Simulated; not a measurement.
Input file:

```yaml
crystal:
  lattice:
    - [13.9, 0.0, 0.0]
    - [0.0, 14.2, 0.0]
    - [0.0, 0.0, 14.5]
  atoms:
    - { symbol: Si, position: [0.3801501872, 0.3832825179, 0.3879439797], spin: 0.4 }
    - { symbol: C, position: [0.4626314099, 0.462006316, 0.3118355587], spin: 0.4 }
    - { symbol: C, position: [0.4561777649, 0.4577723058, 0.6132008913], spin: 0.4 }
    - { symbol: Si, position: [0.3831188305, 0.5324971031, 0.5301887509], spin: 0.4 }
    - { symbol: Si, position: [0.6907686881, 0.5380239949, 0.5347435345], spin: 0.4 }
    - { symbol: C, position: [0.4596588828, 0.3102341097, 0.4637949093], spin: 0.4 }
    - { symbol: C, position: [0.4648643131, 0.6191422631, 0.4679801083], spin: 0.4 }
    - { symbol: Si, position: [0.5400720808, 0.3857512294, 0.5338573688], spin: 0.4 }
    - { symbol: Si, position: [0.5372665865, 0.6904978749, 0.53259858], spin: 0.4 }
    - { symbol: C, position: [0.3042396093, 0.4618992451, 0.4599142974], spin: 0.4 }
    - { symbol: C, position: [0.6198080914, 0.4620581706, 0.4685993905], spin: 0.4 }
    - { symbol: Si, position: [0.5309952836, 0.5351650332, 0.3815425202], spin: 0.4 }
    - { symbol: Si, position: [0.5370538538, 0.5409010232, 0.6827922315], spin: 0.4 }
    - { symbol: C, position: [0.6174182794, 0.6170756294, 0.6117065902], spin: 0.4 }
basis:
  ecutwfc: 420
kpoints:
  mp_grid: { grid: [1, 1, 1] }
hamiltonian:
  xc: pbesol
scf:
  occupations: { method: gaussian, width: 0.05 }
  lower_state_search: "off"
output:
  forces: true
  eigenvalues: true
  populations: true
  write_density: true
  write_potential: true
  elf: true
  volumetric_format: npy
magnetization:
  spin_polarized: true
relax:
  adjacent_minimum: "off"
  f_tol: 0.03
  max_steps: 40
```

Command:
```bash
dft run input.yaml --threads 4 --pin off --max-ram 11264MiB --backend cpu --events-out ev --progress --plain --runs-dir out
```

Level of theory: DFT PBEsol, scalar-relativistic, plane waves, PAW.

Abridged output:

```
Pseudopotentials: kind: paw
Pseudopotential: Si, paw, valence charge 4, recommended cutoff 420 eV (normal)
Pseudopotential: C, paw, valence charge 4, recommended cutoff 420 eV (normal)
Functional definition: PBEsol
Crystal: 14 atoms, lattice volume = 2862.010 Å³
Basis set: ecut = 420 eV, 55969 PW (Γ), exchange–correlation on 192×192×200 points (8 copies of the dense FFT grid, shifted against one another)
Bands: 45, of which v1, the nominal top of the filled ones, is band 28 counted from 1 (27 counted from 0)
Symmetry: 1 space group operations
Space group: P1 (ITA 1), of the structure as read, at distance tolerance 1.4e-4 Å
Magnetic group: BNS 1.1 (UNI 1), of the structure as read, at distance tolerance 1.4e-4 Å
k-points: 1
Initial density: superposition of atomic densities (neutral atoms: chi_scale 0, normalization atom)
Starting moments: Σ|m| = 5.6 μB on 14 of 14 sites
Initial wavefunctions: pseudopotential atomic-orbital guess
Functional: x = pbesol(κ = 0.804, μ = 0.12345679), c = pbesol(β = 0.046)
SCF iter   1: F=—  HF=-6065.526276 eV  |F-HF|=—  |Δ(HF+E_count)|=         —  Δρ=2.06e-2 (↑1.78e-2 ↓2.06e-2) dr2=9.65e1  dr2_m=3.81e-1  M=2.000 μB ∫|m|=2.057 μB  β_m=0.30  ethr=3.10e-3  ⟨swp⟩=9.0  Hψ=540  notcnv=0  defer=11
spin=Collinear: Resta preconditioning applied to the charge; magnetization (m = ρ↑ − ρ↓) channel mixes plain (no charge-response kernel on spin).
SCF iter   2: F=—  HF=-6064.915502 eV  |F-HF|=—  |Δ(HF+E_count)|=   6.11e-1  Δρ=1.76e-2 (↑1.76e-2 ↓1.65e-2) dr2=1.92e2  dr2_m=2.03e-1  M=2.000 μB ∫|m|=2.018 μB  β_m=0.30  ethr=3.10e-3  ⟨swp⟩=5.0  Hψ=284  notcnv=0  defer=22
SCF iter   3: F=—  HF=-6056.835436 eV  |F-HF|=—  |Δ(HF+E_count)|=    8.08e0  Δρ=1.31e-2 (↑1.28e-2 ↓1.31e-2) dr2=8.73e1  dr2_m=1.55e-1  M=1.001 μB ∫|m|=1.085 μB  β_m=0.30  ethr=3.10e-3  ⟨swp⟩=5.0  Hψ=253  notcnv=0  defer=16
SCF iter   4: F=—  HF=-6049.950161 eV  |F-HF|=—  |Δ(HF+E_count)|=    6.89e0  Δρ=4.82e-3 (↑4.82e-3 ↓4.51e-3) dr2=2.14e0  dr2_m=9.31e-2  M=2.015 μB ∫|m|=2.046 μB  β_m=0.30  ethr=3.10e-3  ⟨swp⟩=3.0  Hψ=190  notcnv=0  defer=15
SCF iter   5: F=—  HF=-6049.795000 eV  |F-HF|=—  |Δ(HF+E_count)|=   1.55e-1  Δρ=3.78e-3 (↑3.78e-3 ↓3.43e-3) dr2=2.43e0  dr2_m=7.17e-2  M=1.958 μB ∫|m|=2.010 μB  β_m=0.30  ethr=3.10e-3  ⟨swp⟩=2.5  Hψ=124  notcnv=0  defer=14
SCF iter   6: F=—  HF=-6050.223057 eV  |F-HF|=—  |Δ(HF+E_count)|=   4.28e-1  Δρ=5.29e-3 (↑4.84e-3 ↓5.29e-3) dr2=9.01e0  dr2_m=4.82e-2  M=1.975 μB ∫|m|=2.032 μB  β_m=0.30  ethr=3.10e-3  ⟨swp⟩=3.0  Hψ=129  notcnv=0  defer=14
SCF iter   7: F=—  HF=-6049.656135 eV  |F-HF|=—  |Δ(HF+E_count)|=   5.67e-1  Δρ=1.99e-3 (↑1.48e-3 ↓1.99e-3) dr2=5.71e-1  dr2_m=3.09e-2  M=2.000 μB ∫|m|=2.081 μB  β_m=0.30  ethr=3.10e-3  ⟨swp⟩=3.0  Hψ=126  notcnv=0  defer=14
SCF iter   8: F=—  HF=-6049.655464 eV  |F-HF|=—  |Δ(HF+E_count)|=   6.71e-4  Δρ=1.82e-3 (↑1.82e-3 ↓9.00e-4) dr2=2.92e-1  dr2_m=3.16e-2  M=1.999 μB ∫|m|=2.194 μB  β_m=0.30  ethr=1.02e-3  ⟨swp⟩=2.0  Hψ=83  notcnv=0  defer=15
SCF iter   9: F=—  HF=-6049.666409 eV  |F-HF|=—  |Δ(HF+E_count)|=   1.09e-2  Δρ=1.32e-3 (↑8.05e-4 ↓1.32e-3) dr2=1.38e-1  dr2_m=2.09e-2  M=2.000 μB ∫|m|=2.249 μB  β_m=0.30  ethr=5.21e-4  ⟨swp⟩=2.0  Hψ=84  notcnv=0  defer=15
SCF iter  10: F=—  HF=-6049.673019 eV  |F-HF|=—  |Δ(HF+E_count)|=   6.61e-3  Δρ=9.61e-4 (↑9.61e-4 ↓8.99e-4) dr2=1.18e-2  dr2_m=2.13e-2  M=2.000 μB ∫|m|=2.357 μB  β_m=0.30  ethr=2.46e-4  ⟨swp⟩=1.0  Hψ=75  notcnv=0  defer=15
SCF iter  11: F=—  HF=-6049.685903 eV  |F-HF|=—  |Δ(HF+E_count)|=   1.29e-2  Δρ=8.72e-4 (↑8.72e-4 ↓8.39e-4) dr2=2.31e-3  dr2_m=1.88e-2  M=2.000 μB ∫|m|=2.459 μB  β_m=0.30  ethr=2.10e-5  ⟨swp⟩=2.5  Hψ=129  notcnv=0  defer=15
SCF iter  12: F=—  HF=-6049.697970 eV  |F-HF|=—  |Δ(HF+E_count)|=   1.21e-2  Δρ=8.60e-4 (↑8.60e-4 ↓8.29e-4) dr2=1.22e-3  dr2_m=1.85e-2  M=2.000 μB ∫|m|=2.564 μB  β_m=0.30  ethr=4.12e-6  ⟨swp⟩=2.0  Hψ=126  notcnv=0  defer=15
SCF iter  13: F=—  HF=-6049.709758 eV  |F-HF|=—  |Δ(HF+E_count)|=   1.18e-2  Δρ=8.57e-4 (↑8.57e-4 ↓8.09e-4) dr2=2.59e-3  dr2_m=1.80e-2  M=2.000 μB ∫|m|=2.669 μB  β_m=0.30  ethr=2.19e-6  ⟨swp⟩=2.0  Hψ=145  notcnv=0  defer=15
SCF iter  14: F=—  HF=-6049.721223 eV  |F-HF|=—  |Δ(HF+E_count)|=   1.15e-2  Δρ=8.64e-4 (↑8.64e-4 ↓8.25e-4) dr2=2.92e-3  dr2_m=1.85e-2  M=2.000 μB ∫|m|=2.776 μB  β_m=0.30  ethr=2.19e-6  ⟨swp⟩=2.0  Hψ=129  notcnv=0  defer=15
SCF iter  15: F=—  HF=-6049.732430 eV  |F-HF|=—  |Δ(HF+E_count)|=   1.12e-2  Δρ=8.27e-4 (↑8.10e-4 ↓8.27e-4) dr2=9.00e-4  dr2_m=1.75e-2  M=2.000 μB ∫|m|=2.875 μB  β_m=0.30  ethr=2.19e-6  ⟨swp⟩=2.0  Hψ=129  notcnv=0  defer=15
Mixer restart at iter 15: flushing history
spin-set hold released at iteration 15 (site moments' squared step at or under half its running peak, from the soft ceiling on): the magnetisation degrees of freedom join the quasi-Newton model from the next iteration; the mixer history was flushed
SCF iter  16: F=—  HF=-6049.743919 eV  |F-HF|=—  |Δ(HF+E_count)|=   1.15e-2  Δρ=8.94e-4 (↑8.94e-4 ↓7.99e-4) dr2=7.32e-3  dr2_m=1.84e-2  M=2.000 μB ∫|m|=2.986 μB  β_m=0.65  ethr=1.61e-6  ⟨swp⟩=2.0  Hψ=144  notcnv=0  defer=15
SCF iter  17: F=—  HF=-6049.773053 eV  |F-HF|=—  |Δ(HF+E_count)|=   2.91e-2  Δρ=1.04e-3 (↑8.17e-4 ↓1.04e-3) dr2=1.59e-1  dr2_m=1.54e-2  M=2.000 μB ∫|m|=3.161 μB  β_m=0.48  ethr=1.61e-6  ⟨swp⟩=3.5  Hψ=185  notcnv=0  defer=15  recentre
SCF iter  18: F=—  HF=-6049.770329 eV  |F-HF|=—  |Δ(HF+E_count)|=   2.72e-3  Δρ=8.32e-4 (↑7.78e-4 ↓8.32e-4) dr2=2.00e-2  dr2_m=1.58e-2  M=2.000 μB ∫|m|=3.204 μB  β_m=0.12  ethr=1.61e-6  ⟨swp⟩=3.5  Hψ=194  notcnv=0  defer=15
SCF iter  19: F=—  HF=-6049.783178 eV  |F-HF|=—  |Δ(HF+E_count)|=   1.28e-2  Δρ=8.17e-4 (↑8.17e-4 ↓6.91e-4) dr2=6.18e-3  dr2_m=1.46e-2  M=2.000 μB ∫|m|=3.346 μB  β_m=0.29  ethr=1.61e-6  ⟨swp⟩=2.0  Hψ=134  notcnv=0  defer=15
SCF iter  20: F=—  HF=-6049.812926 eV  |F-HF|=—  |Δ(HF+E_count)|=   2.97e-2  Δρ=5.78e-4 (↑5.63e-4 ↓5.78e-4) dr2=2.62e-3  dr2_m=8.12e-3  M=2.000 μB ∫|m|=3.640 μB  β_m=0.19  ethr=1.61e-6  ⟨swp⟩=3.0  Hψ=183  notcnv=0  defer=15
SCF iter  21: F=—  HF=-6049.829726 eV  |F-HF|=—  |Δ(HF+E_count)|=   1.68e-2  Δρ=3.45e-4 (↑3.45e-4 ↓3.22e-4) dr2=1.01e-3  dr2_m=2.78e-3  M=2.000 μB ∫|m|=3.866 μB  β_m=0.49  ethr=1.61e-6  ⟨swp⟩=3.0  Hψ=206  notcnv=0  defer=15
SCF iter  22: F=—  HF=-6049.830992 eV  |F-HF|=—  |Δ(HF+E_count)|=   1.27e-3  Δρ=4.11e-4 (↑4.11e-4 ↓3.88e-4) dr2=8.84e-3  dr2_m=3.67e-3  M=2.000 μB ∫|m|=4.281 μB  β_m=0.65  ethr=1.61e-6  ⟨swp⟩=3.5  Hψ=214  notcnv=0  defer=15  recentre
SCF iter  23: F=—  HF=-6049.836104 eV  |F-HF|=—  |Δ(HF+E_count)|=   5.11e-3  Δρ=2.04e-4 (↑2.04e-4 ↓1.78e-4) dr2=8.38e-4  dr2_m=9.04e-4  M=2.000 μB ∫|m|=4.017 μB  β_m=0.72  ethr=1.61e-6  ⟨swp⟩=3.0  Hψ=203  notcnv=0  defer=15
SCF iter  24: F=—  HF=-6049.837577 eV  |F-HF|=—  |Δ(HF+E_count)|=   1.47e-3  Δρ=2.31e-4 (↑1.52e-4 ↓2.31e-4) dr2=6.74e-3  dr2_m=6.21e-4  M=2.000 μB ∫|m|=4.040 μB  β_m=0.72  ethr=1.50e-6  ⟨swp⟩=2.0  Hψ=135  notcnv=0  defer=15
   ...
the starting moments were not kept: the SCF closed with an absolute magnetisation of 9.8e-4 μB, where they sum to 5.6 μB in size (14 sites). That is at most 0.1 of that sum. Measured as dr2_m measures the in/out step, that magnetisation stands 4.5e-8 eV from none, at or under the dr2_threshold of 1.0e-4 eV: it is no larger than a step whose dr2_m would equal this threshold.
SCF 38 converged in 12 iterations: F = -6058.636407 eV  dr2 = 4.59e-8
relax step  38: F+E_penalty+E_count = -6058.63640664 eV  Δ(F+E_penalty+E_count) = -9.744e-2 eV  max|allowed force component| = 8.425e-1 eV/Å  Δτ_max = 0.0959 Å  (12 SCF iters, dr2 threshold 1.00e-4 eV, accepted)
SCF iter   1: F=—  HF=-6058.694138 eV  |F-HF|=—  |Δ(HF+E_count)|=         —  Δρ=7.71e-4 (↑6.54e-4 ↓7.71e-4) dr2=6.04e-2  dr2_m=3.58e-4  M=0.000 μB ∫|m|=0.029 μB  β_m=0.30  ethr=5.59e-4  ⟨swp⟩=3.0  Hψ=198  notcnv=0  defer=24
spin=Collinear: Resta preconditioning applied to the charge; magnetization (m = ρ↑ − ρ↓) channel mixes plain (no charge-response kernel on spin).
SCF iter   2: F=—  HF=-6058.678780 eV  |F-HF|=—  |Δ(HF+E_count)|=   1.54e-2  Δρ=4.31e-4 (↑3.58e-4 ↓4.31e-4) dr2=1.19e-2  dr2_m=2.05e-4  M=0.000 μB ∫|m|=0.023 μB  β_m=0.38  ethr=1.08e-4  ⟨swp⟩=3.0  Hψ=163  notcnv=0  defer=24
SCF iter   3: F=—  HF=-6058.676110 eV  |F-HF|=—  |Δ(HF+E_count)|=   2.67e-3  Δρ=2.04e-4 (↑1.82e-4 ↓2.04e-4) dr2=4.70e-3  dr2_m=7.59e-5  M=0.000 μB ∫|m|=0.015 μB  β_m=0.37  ethr=2.12e-5  ⟨swp⟩=2.5  Hψ=120  notcnv=0  defer=24
SCF iter   4: F=—  HF=-6058.675557 eV  |F-HF|=—  |Δ(HF+E_count)|=   5.53e-4  Δρ=9.91e-5 (↑9.50e-5 ↓9.91e-5) dr2=1.37e-3  dr2_m=3.15e-5  M=0.000 μB ∫|m|=0.011 μB  β_m=0.35  ethr=8.40e-6  ⟨swp⟩=2.0  Hψ=102  notcnv=0  defer=24
SCF iter   5: F=—  HF=-6058.675419 eV  |F-HF|=—  |Δ(HF+E_count)|=   1.38e-4  Δρ=4.84e-5 (↑4.84e-5 ↓4.24e-5) dr2=1.15e-4  dr2_m=1.35e-5  M=0.000 μB ∫|m|=0.008 μB  β_m=0.37  ethr=2.45e-6  ⟨swp⟩=2.5  Hψ=122  notcnv=0  defer=24
SCF iter   6: F=-6058.675433 eV  HF=-6058.675430 eV  |F-HF|=2.87e-6  |Δ(HF+E_count)|=   1.12e-5  Δρ=2.33e-5 (↑2.33e-5 ↓1.80e-5) dr2=1.73e-5  dr2_m=4.71e-6  M=0.000 μB ∫|m|=0.005 μB  β_m=0.42  ethr=1.79e-7  ⟨swp⟩=25.5  Hψ=1098  notcnv=0
SCF iter   7: F=-6058.675439 eV  HF=-6058.675438 eV  |F-HF|=8.53e-7  |Δ(HF+E_count)|=   7.52e-6  Δρ=8.45e-6 (↑8.45e-6 ↓7.09e-6) dr2=1.93e-6  dr2_m=1.16e-6  M=0.000 μB ∫|m|=0.003 μB  β_m=0.46  ethr=3.08e-8  ⟨swp⟩=14.5  Hψ=758  notcnv=0
SCF iter   8: F=-6058.675439 eV  HF=-6058.675440 eV  |F-HF|=2.87e-7  |Δ(HF+E_count)|=   1.86e-6  Δρ=4.26e-6 (↑4.26e-6 ↓3.89e-6) dr2=9.87e-7  dr2_m=3.55e-7  M=0.000 μB ∫|m|=0.002 μB  β_m=0.46  ethr=3.44e-9  ⟨swp⟩=11.5  Hψ=676  notcnv=0
SCF iter   9: F=-6058.675440 eV  HF=-6058.675440 eV  |F-HF|=2.30e-7  |Δ(HF+E_count)|=   4.60e-7  Δρ=2.89e-6 (↑2.18e-6 ↓2.89e-6) dr2=4.83e-7  dr2_m=1.33e-7  M=0.000 μB ∫|m|=0.001 μB  β_m=0.44  ethr=1.76e-9  ⟨swp⟩=9.5  Hψ=623  notcnv=0
SCF iter  10: F=-6058.675440 eV  HF=-6058.675440 eV  |F-HF|=3.96e-8  |Δ(HF+E_count)|=   1.32e-7  Δρ=1.53e-6 (↑1.53e-6 ↓1.51e-6) dr2=5.31e-8  dr2_m=5.47e-8  M=0.000 μB ∫|m|=0.001 μB  ethr=8.63e-10  ⟨swp⟩=9.5  Hψ=639  notcnv=0
the starting moments were not kept: the SCF closed with an absolute magnetisation of 9.3e-4 μB, where they sum to 5.6 μB in size (14 sites). That is at most 0.1 of that sum. Measured as dr2_m measures the in/out step, that magnetisation stands 3.9e-8 eV from none, at or under the dr2_threshold of 1.0e-4 eV: it is no larger than a step whose dr2_m would equal this threshold.
SCF 39 converged in 10 iterations: F = -6058.675440 eV  dr2 = 5.31e-8
relax step  39: F+E_penalty+E_count = -6058.67544039 eV  Δ(F+E_penalty+E_count) = -3.903e-2 eV  max|allowed force component| = 3.439e-1 eV/Å  Δτ_max = 0.0356 Å  (10 SCF iters, dr2 threshold 1.00e-4 eV, accepted)
SCF iter   1: F=—  HF=-6058.687755 eV  |F-HF|=—  |Δ(HF+E_count)|=         —  Δρ=3.34e-4 (↑3.02e-4 ↓3.34e-4) dr2=1.05e-2  dr2_m=8.38e-5  M=0.000 μB ∫|m|=0.015 μB  β_m=0.30  ethr=3.06e-4  ⟨swp⟩=3.0  Hψ=180  notcnv=0  defer=24
spin=Collinear: Resta preconditioning applied to the charge; magnetization (m = ρ↑ − ρ↓) channel mixes plain (no charge-response kernel on spin).
SCF iter   2: F=—  HF=-6058.685631 eV  |F-HF|=—  |Δ(HF+E_count)|=   2.12e-3  Δρ=1.95e-4 (↑1.77e-4 ↓1.95e-4) dr2=2.50e-3  dr2_m=4.84e-5  M=0.000 μB ∫|m|=0.012 μB  β_m=0.38  ethr=1.88e-5  ⟨swp⟩=2.0  Hψ=162  notcnv=0  defer=24
SCF iter   3: F=—  HF=-6058.685188 eV  |F-HF|=—  |Δ(HF+E_count)|=   4.43e-4  Δρ=1.03e-4 (↑9.61e-5 ↓1.03e-4) dr2=1.08e-3  dr2_m=1.91e-5  M=0.000 μB ∫|m|=0.008 μB  β_m=0.38  ethr=4.47e-6  ⟨swp⟩=3.0  Hψ=122  notcnv=0  defer=24
SCF iter   4: F=—  HF=-6058.685067 eV  |F-HF|=—  |Δ(HF+E_count)|=   1.21e-4  Δρ=4.45e-5 (↑4.45e-5 ↓4.25e-5) dr2=2.43e-4  dr2_m=6.65e-6  M=0.000 μB ∫|m|=0.005 μB  β_m=0.37  ethr=1.93e-6  ⟨swp⟩=2.0  Hψ=94  notcnv=0  defer=24
SCF iter   5: F=—  HF=-6058.685050 eV  |F-HF|=—  |Δ(HF+E_count)|=   1.70e-5  Δρ=2.39e-5 (↑2.39e-5 ↓1.89e-5) dr2=3.48e-5  dr2_m=2.78e-6  M=0.000 μB ∫|m|=0.004 μB  β_m=0.39  ethr=4.33e-7  ⟨swp⟩=3.0  Hψ=118  notcnv=0  defer=24
SCF iter   6: F=—  HF=-6058.685118 eV  |F-HF|=—  |Δ(HF+E_count)|=   6.84e-5  Δρ=1.08e-5 (↑1.08e-5 ↓8.58e-6) dr2=7.07e-6  dr2_m=9.69e-7  M=0.000 μB ∫|m|=0.003 μB  β_m=0.40  ethr=6.22e-8  ⟨swp⟩=2.5  Hψ=105  notcnv=0  defer=24
SCF iter   7: F=—  HF=-6058.685120 eV  |F-HF|=—  |Δ(HF+E_count)|=   1.54e-6  Δρ=5.07e-6 (↑5.07e-6 ↓4.62e-6) dr2=3.28e-6  dr2_m=3.36e-7  M=0.000 μB ∫|m|=0.002 μB  β_m=0.36  ethr=1.26e-8  ⟨swp⟩=2.5  Hψ=107  notcnv=0  defer=24
SCF iter   8: F=—  HF=-6058.685120 eV  |F-HF|=—  |Δ(HF+E_count)|=   5.32e-8  Δρ=2.68e-6 (↑2.68e-6 ↓2.58e-6) dr2=9.67e-8  dr2_m=1.54e-7  M=0.000 μB ∫|m|=0.001 μB  β_m=0.46  ethr=1.79e-10  ⟨swp⟩=23.0  Hψ=897  notcnv=0
SCF iter   9: F=-6058.685120 eV  HF=-6058.685120 eV  |F-HF|=4.17e-8  |Δ(HF+E_count)|=   2.74e-7  Δρ=1.52e-6 (↑1.31e-6 ↓1.52e-6) dr2=3.71e-8  dr2_m=4.61e-8  M=0.000 μB ∫|m|=0.001 μB  β_m=0.52  ethr=1.73e-10  ⟨swp⟩=10.0  Hψ=549  notcnv=0
SCF iter  10: F=-6058.685120 eV  HF=-6058.685120 eV  |F-HF|=1.83e-8  |Δ(HF+E_count)|=   8.72e-8  Δρ=8.91e-7 (↑8.91e-7 ↓6.36e-7) dr2=3.92e-8  dr2_m=1.20e-8  M=0.000 μB ∫|m|=0.000 μB  β_m=0.50  ethr=6.62e-11  ⟨swp⟩=7.5  Hψ=543  notcnv=0
SCF iter  11: F=-6058.685120 eV  HF=-6058.685120 eV  |F-HF|=9.44e-9  |Δ(HF+E_count)|=   1.55e-8  Δρ=5.40e-7 (↑3.49e-7 ↓5.40e-7) dr2=1.67e-8  dr2_m=4.24e-9  M=0.000 μB ∫|m|=0.000 μB  β_m=0.48  ethr=6.62e-11  ⟨swp⟩=7.0  Hψ=546  notcnv=0
SCF iter  12: F=-6058.685120 eV  HF=-6058.685120 eV  |F-HF|=4.93e-9  |Δ(HF+E_count)|=   5.06e-9  Δρ=3.41e-7 (↑3.41e-7 ↓2.63e-7) dr2=8.05e-9  dr2_m=1.78e-9  M=0.000 μB ∫|m|=0.000 μB  β_m=0.44  ethr=2.98e-11  ⟨swp⟩=7.0  Hψ=510  notcnv=0
SCF iter  13: F=-6058.685120 eV  HF=-6058.685120 eV  |F-HF|=3.95e-10  |Δ(HF+E_count)|=   1.64e-9  Δρ=1.83e-7 (↑1.83e-7 ↓1.64e-7) dr2=1.44e-9  dr2_m=6.80e-10  M=0.000 μB ∫|m|=0.000 μB  β_m=0.45  ethr=1.44e-11  ⟨swp⟩=7.0  Hψ=484  notcnv=0
SCF iter  14: F=-6058.685120 eV  HF=-6058.685120 eV  |F-HF|=1.43e-9  |Δ(HF+E_count)|=   1.11e-9  Δρ=1.29e-7 (↑1.02e-7 ↓1.29e-7) dr2=1.87e-9  dr2_m=2.30e-10  M=0.000 μB ∫|m|=0.000 μB  β_m=0.37  ethr=2.58e-12  ⟨swp⟩=6.0  Hψ=491  notcnv=0
SCF iter  15: F=-6058.685120 eV  HF=-6058.685120 eV  |F-HF|=7.55e-11  |Δ(HF+E_count)|=  4.91e-11  Δρ=6.48e-8 (↑6.48e-8 ↓6.33e-8) dr2=6.48e-11  dr2_m=8.22e-11  M=0.000 μB ∫|m|=0.000 μB  β_m=0.49  ethr=2.58e-12  ⟨swp⟩=6.0  Hψ=460  notcnv=0
SCF iter  16: F=-6058.685120 eV  HF=-6058.685120 eV  |F-HF|=1.63e-10  |Δ(HF+E_count)|=  1.47e-10  Δρ=3.66e-8 (↑3.61e-8 ↓3.66e-8) dr2=1.91e-10  dr2_m=2.11e-11  M=0.000 μB ∫|m|=0.000 μB  ethr=1.00e-12  ⟨swp⟩=5.5  Hψ=411  notcnv=0
the starting moments were not kept: the SCF closed with an absolute magnetisation of 1.5e-5 μB, where they sum to 5.6 μB in size (14 sites). That is at most 0.1 of that sum. Measured as dr2_m measures the in/out step, that magnetisation stands 1.2e-11 eV from none, at or under the dr2_threshold of 1.0e-7 eV: it is no larger than a step whose dr2_m would equal this threshold.
SCF 40 converged in 16 iterations: F = -6058.685120 eV  dr2 = 1.91e-10
relax step  40: F+E_penalty+E_count = -6058.68512013 eV  Δ(F+E_penalty+E_count) = -9.680e-3 eV  max|allowed force component| = 1.039e-1 eV/Å  Δτ_max = 0.0230 Å  (16 SCF iters, accepted)
Step failed. What follows is not a result of the run: it is the report of the last solve that finished, which converged after 16 SCF iterations.
Magnetization: 0.0000 μB (28.0000 up, 28.0000 down)
Absolute magnetization: 0.0000 μB (∫|ρ↑−ρ↓|, with the PAW one-centre terms)
Spin contamination: 0.0000 ħ² per cell (⟨S²⟩ above its minimum at these occupations)
Per-site moments (μB) at R_I (Å): [(-6.42221153e-8, 0.80287360), (1.54749165e-7, 0.55029909), (-4.65976128e-7, 0.57069378), (7.90868146e-8, 0.75914529), (7.90267715e-8, 0.79163749), (8.88559455e-7, 0.57069378), (6.37474821e-7, 0.56014189), (-1.14648341e-7, 0.74433364), (5.76995551e-8, 0.78231687), (-6.39249475e-9, 0.55029909), (-3.31905746e-7, 0.73264708), (-6.05754058e-8, 0.73264708), (4.35133860e-8, 0.80230647), (-9.75279231e-7, 0.56014189)]
Free energy (F): -6058.685120 eV
Harris-Foulkes:  -6058.685120 eV  (|F-HF|=1.63e-10)
Internal energy: -6058.685120 eV  (E = F + TS)
E sigma→0 (E₀):  -6058.685120 eV
Fermi energy:    -4.152266 eV
--- Per-component energies (eV) ---
  E_band       = -575.005262
  E_kinetic    = 889.585894
  E_local      = -9969.191111  (includes V_loc(G=0)·N_el)
  E_nonlocal   = 376.104448
  E_hartree    = 4456.993851
  E_xc         = -705.627839
  E_vxc        = -727.229004  (∫ρ·V_xc dr)
  E_paw        = -4154.193226  (= ΣΔE_a)
  E_vpaw       = -58.263311  (= ΣTr[D̂ρ^β])
  E_aug_tail   = 0.000099  (compensation charges beyond the density's cutoff)
  E_ewald      = 3047.274136
  E_core_change = 0.368628  (= ΣΔE_core)
  E_smearing   =  0.000000  (= −TS)
--- Forces (eV/Å), atoms counted from 1 ---
  atom   1  Si    -0.03406666     0.01190525    -0.00469389
  atom   2  C     -0.00854787     0.04876994    -0.07945681
  atom   3  C     -0.01328792     0.09393729     0.08124631
  atom   4  Si    -0.07034885     0.02119891     0.02410328
  atom   5  Si     0.05436676     0.00623190     0.03856095
  atom   6  C     -0.00159509    -0.09753925    -0.10387106
  atom   7  C      0.07207974     0.02716541     0.05476363
  atom   8  Si     0.06209765    -0.03976159     0.05145079
  atom   9  Si    -0.00280156    -0.02508776    -0.02187038
  atom  10  C      0.06034807    -0.05260037     0.03844367
  atom  11  C     -0.01755888     0.00176679     0.02282687
  atom  12  Si    -0.03228502    -0.00983911    -0.00852617
  atom  13  Si     0.02293134    -0.03898757    -0.04567261
  atom  14  C     -0.09133685     0.05283430    -0.04728860
--- Band table (eV) ---
  k-point 0 ↑: bands = ["-20.9689", "-19.9531", "-19.3677", "-16.8340", "-14.5900", "-14.3236", "-13.2037", "-12.6143", "-12.2587", "-11.4933", "-10.7961", "-10.0202", "-9.9366", "-9.3566", "-8.6313", "-8.5236", "-8.2871", "-8.0093", "-7.4863", "-7.0315", "-6.4787", "-6.0061", "-5.8376", "-5.5368", "-5.2176", "-5.1418", "-4.8488", "-4.7492", "-3.5553", "-2.9797", "-2.9267", "-2.6655", "-2.3078", "-1.7238", "-1.3168", "-1.0032", "-0.6469", "-0.2490", "-0.1713", "0.3047", "0.3850", "0.4286", "0.6471", "0.7744", "0.8855"]
  k-point 0 ↓: bands = ["-20.9689", "-19.9531", "-19.3677", "-16.8340", "-14.5900", "-14.3236", "-13.2037", "-12.6143", "-12.2587", "-11.4933", "-10.7961", "-10.0202", "-9.9366", "-9.3566", "-8.6313", "-8.5236", "-8.2871", "-8.0093", "-7.4863", "-7.0315", "-6.4787", "-6.0061", "-5.8376", "-5.5368", "-5.2176", "-5.1418", "-4.8488", "-4.7492", "-3.5553", "-2.9797", "-2.9267", "-2.6655", "-2.3078", "-1.7238", "-1.3168", "-1.0032", "-0.6469", "-0.2490", "-0.1713", "0.3047", "0.3850", "0.4286", "0.6471", "0.7744", "0.8855"]
End of that report.
Error: geometry relaxation did not converge after 40 steps: max|allowed force component| = 1.04e-1 eV/Å (threshold 3.0e-2). Raise `relax.max_steps` over both its present limit and 40, loosen `relax.f_tol`, or start from a geometry closer to equilibrium. Where this run's directory can be resumed (`checkpoint.write`), a resume goes on for up to `relax.max_steps` more
```

The calculation stopped without meeting its thresholds.

It took 12 min on 4 threads of Arm Neoverse V2 (shared host), peak memory 2 GiB.